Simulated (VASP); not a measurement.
## InAs: relaxation of shape and atoms at fixed volume with r2SCAN

InAs:

```
In As
1.0
     4.36777    0.00000    0.00000
    -2.18388    3.78260    0.00000
     0.00000    0.00000    7.17922
In As
2 2
Direct
  0.66667 0.33333 0.50057
  0.33333 0.66667 0.00057
  0.66667 0.33333 0.87493
  0.33333 0.66667 0.37493
```

Measurements of this composition are mostly on another form, of space group No. 216.

The cell isn't the ideal one: a relaxed cell with its volume scaled by 1.04.

| Quantity | Value |
| --- | --- |
| Program | VASP 6.6.1 |
| Task | relaxation of shape and atoms at fixed volume |
| Functional | r2SCAN |
| Potentials or basis | VASP PAW PBE potentials, release 64 (In_d, As) |
| Cutoff | 600 eV |
| k mesh | 9 × 9 × 5 |
| Occupations | gaussian, width 0.03 eV |
| Spin | no spin polarisation |
| Further INCAR settings | ALGO = Normal; EDIFF = 1e-07; IBRION = 2; EDIFFG = -0.01; NSW = 40; ISIF = 4 |

The pressure after relaxing is -2.0 GPa, the largest force after relaxing is 0.006 eV/Å and the band gap on the k mesh is none (metal or under the smearing width).

Forces in eV/Å, atoms in the order of the input:
```
In   0.000  0.000 -0.006
In   0.000  0.000 -0.006
As   0.000  0.000  0.006
As   0.000  0.000  0.006
```

Final structure:
```
In As
1.0
     4.36777    0.00000    0.00000
    -2.18388    3.78260    0.00000
     0.00000    0.00000    7.17922
In As
2 2
Direct
  0.66667 0.33333 0.50057
  0.33333 0.66667 0.00057
  0.66667 0.33333 0.87493
  0.33333 0.66667 0.37493
```

Levels at points of the mesh, in eV from the Fermi level:
```tsv
k point	band 15	band 16	band 17	band 18	band 19	band 20	band 21	band 22
(0.00, 0.00, 0.00)	-0.98	-0.17	-0.05	0.00	0.00	0.95	4.07	4.07
```

Run time: 3.8 min on 1 thread of Intel(R) Xeon(R) 6975P-C (Granite Rapids), with other jobs on the host, peak memory 0.35 GiB.

Caveat: the relaxation stopped at its first step, so nothing moved; the PAW data sets were made with another functional, which shifts forces and pressure a little.
